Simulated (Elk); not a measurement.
MgO:

```
CELL_PARAMETERS angstrom
2.93802 0.00000 0.00000
-1.46901 2.54440 0.00000
0.00000 0.00000 2.67968
ATOMIC_POSITIONS crystal
Mg 0.00000 0.00000 0.00000
O 0.33333 0.66667 0.50000
```

Measurements of this composition are mostly on another form, of space group No. 225.

Base run:

* Program: Elk 11.2.3 (patched build)
* Functional: PBE
* Potentials or basis: APW+lo
* rgkmax: 8
* k mesh: 10 × 10 × 10
* Occupations: fermi-dirac, width 0.05 eV
* Spin: no spin polarisation

Its results: band gap on the k mesh 3.03 eV, indirect (least direct gap 3.42 eV).

The run is repeated on the same cell with these changes: functional from PBE to LDA. What comes out?

Band gap on the k mesh 2.96 eV, indirect (least direct gap 3.35 eV).

Timing: of two timed runs behind this (inputs of 2 atoms), the shorter needed 52 s of wall time and the longer 92 s, on 2 threads of Arm Neoverse N1 or Arm Neoverse V1. The hosts were shared with other jobs, which can slow a run.
